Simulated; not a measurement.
What a change of settings does to a run on TiOs

Structure from Materials Project entry mp-291 (possibly hypothetical), not relaxed further. The listed cell was then made from it by scaling, straining or moving an atom.

First run: DFT, r2SCAN, all-electron LAPW, scalar-relativistic.

Command: `dft run input.yaml --threads 1 --pin off --max-ram 2048MiB --backend cpu --events-out ev --progress --plain --runs-dir out` The run took 67 s on 1 thread of Arm Neoverse V2, on a shared host.

```yaml
crystal:
  lattice:
    - [3.1154796936, 0.0, 0.0]
    - [0.0, 3.1154796936, 0.0]
    - [0.0, 0.0, 3.08463336]
  atoms:
    - { symbol: Ti, position: [0.5, 0.5, 0.5] }
    - { symbol: Os, position: [0.0, 0.0, 0.0] }
kpoints:
  mp_grid: { grid: [12, 12, 12] }
scf:
  occupations: { method: fermi_dirac, width: 0.08 }
hamiltonian:
  xc: r2scan
  pseudopotentials: { kind: all_electron, lapw: { basis_error: 0.0005 } }
output:
  forces: true
  stress: true
  eigenvalues: true
```

Result: converged; pressure -5.97 GPa; no gap on the k mesh; 11 SCF iterations.

Spin–orbit coupling is left out, though it moves levels of the heavy atoms by tenths of an eV or more.

The input is then changed:

```diff
@@ -10,5 +10,5 @@
   mp_grid: { grid: [12, 12, 12] }
 scf:
-  occupations: { method: fermi_dirac, width: 0.08 }
+  occupations: { method: methfessel_paxton, width: 0.001 }
 hamiltonian:
   xc: r2scan
@@ -18,3 +18,4 @@
   stress: true
   eigenvalues: true
+accuracy: high
```

(1) What does the second run give?

Answers

(1) It converged; energy at zero smearing -0.2 meV/atom from the first run; pressure -5.98 GPa; no gap on the k mesh; 9 SCF iterations.
